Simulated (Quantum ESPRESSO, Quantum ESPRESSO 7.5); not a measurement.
# Nb(100) under a row of overlayers

Aim: how a monolayer of each of several elements shifts the work function of Nb(100).

Calculated with Quantum ESPRESSO 7.5; plane-wave DFT, PBEsol, GBRV ultrasoft pseudopotentials (geometry by pw.x at PBE, GBRV ultrasoft).

The experiments to compare with:

“Anisotropic work function of elemental crystals” (2019, arxiv:1902.07811) quotes from earlier work for Nb (clean (100) face): work function (clean (100) face) 3.97 eV.

## 1. Starting point

The cell holds 5 atoms: 5 Nb. Cell: a = 3.300 Å, b = 3.300 Å, c = 22.600 Å, α = 90.0°, β = 90.0°, γ = 90.0°. It derives from Nb. Vacuum lies along c.

This is the clean slab. Each overlayer is one atom a surface cell, set on the hollow site and held there by symmetry.

## 2. Relaxing the ions, clean face, with nosym = False

A first try, with the settings that serve most slabs.

clean.relax.try.in reads:

```
&control
  prefix = 'clean.relax'
  outdir = './out'
  pseudo_dir = './pseudo'
  nstep = 40
  forc_conv_thr = 0.001
  calculation = 'relax'
/
&system
  ibrav = 0
  nat = 5
  ntyp = 1
  ecutwfc = 40
  ecutrho = 200
  occupations = 'smearing'
  smearing = 'mv'
  degauss = 0.02
/
&electrons
  conv_thr = 1e-07
  mixing_beta = 0.4
  electron_maxstep = 120
  mixing_mode = 'local-TF'
/
&ions
/
ATOMIC_SPECIES
  Nb  92.9064  nb_pbe_v1.uspp.F.UPF
CELL_PARAMETERS angstrom
  3.30000000000000 0.00000000000000 0.00000000000000
  0.00000000000000 3.30000000000000 0.00000000000000
  0.00000000000000 0.00000000000000 22.60000000000000
ATOMIC_POSITIONS crystal
  Nb  0.000000000000 0.000000000000 0.353982300885 0 0 0
  Nb  0.500000000000 0.500000000000 0.426991150442 0 0 0
  Nb  0.000000000000 0.000000000000 0.500000000000 0 0 0
  Nb  0.500000000000 0.500000000000 0.573008849558
  Nb  0.000000000000 0.000000000000 0.646017699115
K_POINTS automatic
  8 8 1 0 0 0
```

Run with:

```console
OMP_NUM_THREADS=1 mpirun -n 4 pw.x -nk 4 -in clean.relax.try.in > clean.relax.try.out
```

The log of the run:

```text
Program PWSCF v.7.5 starts
[citation notice left out]

     Parallel version (MPI & OpenMP), running on       4 processor cores
     Number of MPI processes:                 4
     Threads/MPI process:                     1

     MPI processes distributed on     1 nodes
[...]
Current dimensions of program PWSCF are:
     Max number of different atomic species (ntypx) = 10
     Max number of k-points (npk) =  40000
     Max angular momentum in pseudopotentials (lmaxx) =  4
     Message from routine setup:
     using ibrav=0 with symmetry is DISCOURAGED, use correct ibrav instead

     K-points division:     npool     =       4
     Subspace diagonalization in iterative solution of the eigenvalue problem:
     a serial algorithm will be used

     G-vector sticks info
     --------------------
     sticks:   dense  smooth     PW     G-vecs:    dense   smooth      PW
     Sum         621     497    145                79157    56843    9671

     Using Slab Decomposition

     bravais-lattice index     =            0
     lattice parameter (alat)  =       6.2361  a.u.
     unit-cell volume          =    1660.8596 (a.u.)^3
     number of atoms/cell      =            5
     number of atomic types    =            1
     number of electrons       =        65.00
     number of Kohn-Sham states=           40
     kinetic-energy cutoff     =      40.0000  Ry
     charge density cutoff     =     200.0000  Ry
     scf convergence threshold =      1.0E-07
     mixing beta               =       0.4000
     number of iterations used =            8  local-TF  mixing
     energy convergence thresh.=      1.0E-04
     force convergence thresh. =      1.0E-03
     Exchange-correlation= SLA  PW   PBE  PBE
                           (   1   4   3   4   0   0   0)
     nstep                     =           40

[...]
PseudoPot. # 1 for Nb read from file:
     ./pseudo/nb_pbe_v1.uspp.F.UPF
     Pseudo is Ultrasoft + core correction, Zval = 13.0
     Generated by new atomic code, or converted to UPF format
     Using radial grid of  887 points,  6 beta functions with:
                l(1) =   0
                l(2) =   0
                l(3) =   1
                l(4) =   1
                l(5) =   2
                l(6) =   2
     Q(r) pseudized with  6 coefficients,  rinner =    1.000   1.000   1.000
                                                       1.000   1.000

     atomic species   valence    mass     pseudopotential
     Nb               13.00    92.90640     Nb( 1.00)

     16 Sym. Ops., with inversion, found

   Cartesian axes

     site n.     atom                  positions (alat units)
         1        Nb     tau(   1) = (   0.0000000   0.0000000   2.4242424  )
[...]
negative rho (up, down):  2.173E-04 0.000E+00

[...]
total energy              =    -589.19634404 Ry
     estimated scf accuracy    <       2.24185683 Ry

[...]
iteration # 32     ecut=    40.00 Ry     beta= 0.40
[...]
negative rho (up, down):  4.041E-03 0.000E+00

[...]
total energy              =    -589.40844604 Ry
     estimated scf accuracy    <       0.00000021 Ry

     iteration # 33     ecut=    40.00 Ry     beta= 0.40
[...]
negative rho (up, down):  4.044E-03 0.000E+00

[...]
End of self-consistent calculation

          k = 0.0000 0.0000 0.0000 (  7077 PWs)   bands (ev):

   -50.6079 -50.6068 -50.0072 -49.8769 -49.7085 -26.7653 -26.7542 -26.5988
   -26.5988 -26.5830 -26.5830 -26.2690 -26.1032 -26.1032 -26.0146 -25.7906
   -25.7906 -25.5875 -25.4821 -25.4821  -1.0962   0.1193   0.8705   1.0171
     1.4474   1.7083   1.7997   3.1090   4.4855   4.5450   4.6253   4.6253
     4.7110   4.7110   4.8960   4.9485   5.3672   5.3672   5.5584   6.7096

[...]
the Fermi energy is     4.4435 ev

!    total energy              =    -589.40844601 Ry
     estimated scf accuracy    <       0.00000004 Ry
     smearing contrib. (-TS)   =      -0.00095939 Ry
     internal energy E=F+TS    =    -589.40748662 Ry

     The total energy is F=E-TS. E is the sum of the following terms:
     one-electron contribution =   -4033.86022981 Ry
     hartree contribution      =    2018.59574145 Ry
     xc contribution           =     -91.74479162 Ry
     ewald contribution        =    1517.60179336 Ry

     convergence has been achieved in  33 iterations

     negative rho (up, down):  4.044E-03 0.000E+00

     Forces acting on atoms (cartesian axes, Ry/au):

     atom    1 type  1   force =     0.00000000    0.00000000    0.04601437
     atom    2 type  1   force =     0.00000000    0.00000000   -0.04763749
     atom    3 type  1   force =     0.00000000    0.00000000    0.00000000
     atom    4 type  1   force =     0.00000000    0.00000000    0.04763749
     atom    5 type  1   force =     0.00000000    0.00000000   -0.04601437

     Total force =     0.066232     Total SCF correction =     0.000793

     BFGS Geometry Optimization
     Energy error            =      4.2E-03 Ry
     Gradient error          =      4.8E-02 Ry/Bohr

     number of scf cycles    =   1
     number of bfgs steps    =   0

     energy             new  =    -589.4084460057 Ry

     new trust radius        =       0.0476374906 bohr
     new conv_thr            =       0.0000001000 Ry

ATOMIC_POSITIONS (crystal)
Nb               0.0000000000        0.0000000000        0.3539823009    0   0   0
Nb               0.5000000000        0.5000000000        0.4269911504    0   0   0
Nb               0.0000000000        0.0000000000        0.5000000000    0   0   0
Nb               0.5000000000        0.5000000000        0.5741242776
Nb               0.0000000000        0.0000000000        0.6449402762

 %%%%%%%%%%%%%%%%%%%%%%%%%%%%%%%%%%%%%%%%%%%%%%%%%%%%%%%%%%%%%%%%%%%%%%%%%%%%%%
     Error in routine checkallsym (1):
     some of the original symmetry operations not satisfied
 %%%%%%%%%%%%%%%%%%%%%%%%%%%%%%%%%%%%%%%%%%%%%%%%%%%%%%%%%%%%%%%%%%%%%%%%%%%%%%

     stopping ...
[the rest left out]
```

It took 67 s on 4 MPI ranks of Arm Neoverse V1, shared host; peak memory 0.51 GiB.

This try failed: “checkallsym (1): some of the original symmetry operations not satisfied”.

The message: “checkallsym (1): some of the original symmetry operations not satisfied”. The slab starts symmetric, and holding atoms on one side alone breaks that symmetry at the first step; without symmetry the check falls away, at the price of more k points.

## 3. Relaxation with pw.x, clean face

The run is repeated without symmetry.

The upper layers and the overlayer are relaxed in a plain periodic cell; the small field of the images is left in for this step. Atoms flagged 0 0 0 are held.

clean.relax.in, as its differences from the input of step 2:

```diff
@@ -17,2 +17,3 @@
   degauss = 0.02
+  nosym = .true.
 /
```

Run with:

```console
OMP_NUM_THREADS=1 mpirun -n 4 pw.x -nk 4 -in clean.relax.in > clean.relax.out
```

The log of the run:

```text
[banner, memory and clock lines left out]
Program PWSCF v.7.5 starts
[citation notice left out]

[...]
bravais-lattice index     =            0
     lattice parameter (alat)  =       6.2361  a.u.
     unit-cell volume          =    1660.8596 (a.u.)^3
     number of atoms/cell      =            5
     number of atomic types    =            1
     number of electrons       =        65.00
     number of Kohn-Sham states=           40
     kinetic-energy cutoff     =      40.0000  Ry
     charge density cutoff     =     200.0000  Ry
     scf convergence threshold =      1.0E-07
     mixing beta               =       0.4000
     number of iterations used =            8  local-TF  mixing
     energy convergence thresh.=      1.0E-04
     force convergence thresh. =      1.0E-03
     Exchange-correlation= SLA  PW   PBE  PBE
                           (   1   4   3   4   0   0   0)
     nstep                     =           40

[...]
PseudoPot. # 1 for Nb read from file:
     ./pseudo/nb_pbe_v1.uspp.F.UPF
     Pseudo is Ultrasoft + core correction, Zval = 13.0
     Generated by new atomic code, or converted to UPF format
     Using radial grid of  887 points,  6 beta functions with:
                l(1) =   0
                l(2) =   0
                l(3) =   1
                l(4) =   1
                l(5) =   2
                l(6) =   2
     Q(r) pseudized with  6 coefficients,  rinner =    1.000   1.000   1.000
                                                       1.000   1.000

     atomic species   valence    mass     pseudopotential
     Nb               13.00    92.90640     Nb( 1.00)

     No symmetry found

[...]
number of k points=    34  Marzari-Vanderbilt smearing, width (Ry)=  0.0200
[...]
Dense  grid:    79157 G-vectors     FFT dimensions: (  30,  30, 200)

     Smooth grid:    56843 G-vectors     FFT dimensions: (  25,  25, 180)

     Initial potential from superposition of free atoms

     starting charge      64.9863, renormalised to      65.0000

     negative rho (up, down):  4.090E-03 0.000E+00
     Starting wfcs are   65 randomized atomic wfcs

     per-process dynamical memory:    84.9 Mb

     Self-consistent Calculation

     iteration #  1     ecut=    40.00 Ry     beta= 0.40
     Davidson diagonalization with overlap
     ethr =  1.00E-02,  avg # of iterations =  2.0

     negative rho (up, down):  1.467E-03 0.000E+00

     total energy              =    -589.51424774 Ry
     estimated scf accuracy    <       5.43096869 Ry

     iteration #  2     ecut=    40.00 Ry     beta= 0.40
[...]
negative rho (up, down):  2.172E-04 0.000E+00

[...]
total energy              =    -589.19454526 Ry
     estimated scf accuracy    <       2.24823908 Ry

     iteration #  3     ecut=    40.00 Ry     beta= 0.40
[...]
negative rho (up, down):  1.367E-03 0.000E+00

[...]
total energy              =    -588.96099928 Ry
     estimated scf accuracy    <       2.25189163 Ry

     iteration #  4     ecut=    40.00 Ry     beta= 0.40
[...]
negative rho (up, down):  1.210E-04 0.000E+00

[...]
total energy              =    -589.65902439 Ry
     estimated scf accuracy    <       8.15590932 Ry

     iteration #  5     ecut=    40.00 Ry     beta= 0.40
[...]
negative rho (up, down):  1.270E-04 0.000E+00

[...]
total energy              =    -589.69111423 Ry
     estimated scf accuracy    <       5.83841489 Ry

     iteration #  6     ecut=    40.00 Ry     beta= 0.40
[...]
negative rho (up, down):  1.319E-04 0.000E+00

[...]
total energy              =    -589.69040870 Ry
     estimated scf accuracy    <       5.68114738 Ry

[...]
iteration # 34     ecut=    40.00 Ry     beta= 0.40
[...]
negative rho (up, down):  4.036E-03 0.000E+00

[...]
total energy              =    -589.40844602 Ry
     estimated scf accuracy    <       0.00000022 Ry

     iteration # 35     ecut=    40.00 Ry     beta= 0.40
[...]
negative rho (up, down):  4.025E-03 0.000E+00

[...]
total energy              =    -589.40844601 Ry
     estimated scf accuracy    <       0.00000013 Ry

     iteration # 36     ecut=    40.00 Ry     beta= 0.40
[...]
negative rho (up, down):  4.047E-03 0.000E+00

[...]
total energy              =    -589.40844602 Ry
     estimated scf accuracy    <       0.00000040 Ry

     iteration # 37     ecut=    40.00 Ry     beta= 0.40
[...]
negative rho (up, down):  4.044E-03 0.000E+00

[...]
End of self-consistent calculation

          k = 0.0000 0.0000 0.0000 (  7077 PWs)   bands (ev):

   -50.6074 -50.6063 -50.0071 -49.8770 -49.7084 -26.7649 -26.7538 -26.5984
   -26.5984 -26.5826 -26.5826 -26.2689 -26.1031 -26.1031 -26.0146 -25.7906
   -25.7906 -25.5875 -25.4820 -25.4820  -1.0960   0.1195   0.8707   1.0172
     1.4476   1.7086   1.7999   3.1093   4.4856   4.5451   4.6254   4.6254
     4.7112   4.7112   4.8961   4.9487   5.3675   5.3675   5.5586   6.6812

          k = 0.0000 0.1250 0.0000 (  7079 PWs)   bands (ev):

   -50.6024 -50.6016 -49.9951 -49.8762 -49.7175 -26.7787 -26.7610 -26.6482
   -26.6389 -26.5827 -26.5702 -26.2464 -26.2015 -26.0858 -25.9380 -25.8385
   -25.7969 -25.5496 -25.5078 -25.5076  -0.7975   0.3413   1.0629   1.2462
     1.5145   1.7145   2.0888   3.1530   4.1372   4.2109   4.3400   4.4317
     4.4885   4.8670   4.9958   4.9991   5.1377   6.0248   6.0484   6.0931

[...]
the Fermi energy is     4.4437 ev

!    total energy              =    -589.40844600 Ry
     estimated scf accuracy    <       0.00000005 Ry
     smearing contrib. (-TS)   =      -0.00095836 Ry
     internal energy E=F+TS    =    -589.40748764 Ry

     The total energy is F=E-TS. E is the sum of the following terms:
     one-electron contribution =   -4033.87244224 Ry
     hartree contribution      =    2018.60791268 Ry
     xc contribution           =     -91.74475145 Ry
     ewald contribution        =    1517.60179336 Ry

     convergence has been achieved in  37 iterations

     negative rho (up, down):  4.044E-03 0.000E+00

     Forces acting on atoms (cartesian axes, Ry/au):

     atom    1 type  1   force =    -0.00000005   -0.00000004    0.04604973
     atom    2 type  1   force =     0.00000006    0.00000003   -0.04757345
     atom    3 type  1   force =     0.00000001   -0.00000003    0.00000063
     atom    4 type  1   force =    -0.00000002    0.00000003    0.04757357
     atom    5 type  1   force =     0.00000000    0.00000001   -0.04605048

     Total force =     0.066211     Total SCF correction =     0.000618

     BFGS Geometry Optimization
     Energy error            =      4.2E-03 Ry
     Gradient error          =      4.8E-02 Ry/Bohr

     number of scf cycles    =   1
     number of bfgs steps    =   0

     energy             new  =    -589.4084459990 Ry

     new trust radius        =       0.0475735667 bohr
     new conv_thr            =       0.0000001000 Ry

ATOMIC_POSITIONS (crystal)
Nb               0.0000000000        0.0000000000        0.3539823009    0   0   0
Nb               0.5000000000        0.5000000000        0.4269911504    0   0   0
Nb               0.0000000000        0.0000000000        0.5000000000    0   0   0
Nb               0.4999999966        0.5000000045        0.5741227809
Nb               0.0000000008        0.0000000019        0.6449394308

[...]
NEW-OLD atomic charge density approx. for the potential

     negative rho (up, down):  4.011E-03 0.000E+00

     per-process dynamical memory:    92.0 Mb

[...]
!    total energy              =    -589.41236034 Ry
[...]
Total force =     0.051937     Total SCF correction =     0.000208
[...]
number of bfgs steps    =   1
[...]
energy             new  =    -589.4123603430 Ry
[...]
new trust radius        =       0.0523309234 bohr
[...]
!    total energy              =    -589.41546580 Ry
[...]
Total force =     0.036120     Total SCF correction =     0.000309
[...]
number of bfgs steps    =   2
[...]
energy             new  =    -589.4154657991 Ry
[...]
new trust radius        =       0.0784963851 bohr
[...]
!    total energy              =    -589.41853562 Ry
[...]
Total force =     0.008936     Total SCF correction =     0.000021
[...]
number of bfgs steps    =   6
[...]
energy             new  =    -589.4185356156 Ry
[...]
new trust radius        =       0.0163468016 bohr
[...]
Self-consistent Calculation

     iteration #  1     ecut=    40.00 Ry     beta= 0.40
     Davidson diagonalization with overlap
     ethr =  1.00E-06,  avg # of iterations =  5.1

     negative rho (up, down):  4.096E-03 0.000E+00

     total energy              =    -589.41868827 Ry
     estimated scf accuracy    <       0.00084233 Ry

[...]
iteration # 10     ecut=    40.00 Ry     beta= 0.40
[...]
negative rho (up, down):  4.118E-03 0.000E+00

[...]
End of self-consistent calculation

          k = 0.0000 0.0000 0.0000 (  7077 PWs)   bands (ev):

   -50.5792 -50.3928 -50.0001 -49.7858 -49.
```

Elapsed: 11 min, on 4 MPI ranks; peak memory 0.72 GiB.

The steps of the relaxation:

```csv
step,energy less that of the first step (eV),largest force (eV/Å)
1,0.0000,1.2232
2,-0.0533,0.9904
3,-0.0955,0.7559
4,-0.1286,0.3776
5,-0.1341,0.2379
6,-0.1356,0.2290
7,-0.1373,0.2088
8,-0.1396,0.1687
9,-0.1422,0.1062
10,-0.1439,0.0102
11,-0.1439,0.0006
```

The atoms that moved most (Å):

```csv
atom,dx,dy,dz,length
Nb5,0.000,0.000,-0.175,0.175
Nb4,0.000,0.000,0.045,0.045
```

Final coordinates:

```xyz
5
Lattice="3.3000 0.0000 0.0000 0.0000 3.3000 0.0000 0.0000 0.0000 22.6000" Properties=species:S:1:pos:R:3
Nb    0.0000    0.0000    8.0000
Nb    1.6500    1.6500    9.6500
Nb    0.0000    0.0000   11.3000
Nb    1.6500    1.6500   12.9948
Nb    0.0000    0.0000   14.4246
```

The relaxation lowers the energy by 29 meV an atom. On the free atoms the largest force ends at 0.001 eV/Å.

Read from the output:

```
free energy  : -8019.4544 eV
Fermi energy : 4.446 eV
```

(Continued in part 2 of 8.)

[Logs are printed without paths, hosts, clocks, repeated set-up lines and the standing remarks that a program may print on its own settings, such as how far it seeks lower states.]

[Hosts, paths, dates, database ids (printed as entryN), source tags and the programs' standing remarks are cut or masked in the printed files.]

[Maps of the electrostatic potential energy from the unnamed code leave out the sawtooth potential of an applied field or a dipole correction, so their vacuum need not be flat; planar profiles and work functions include it.]
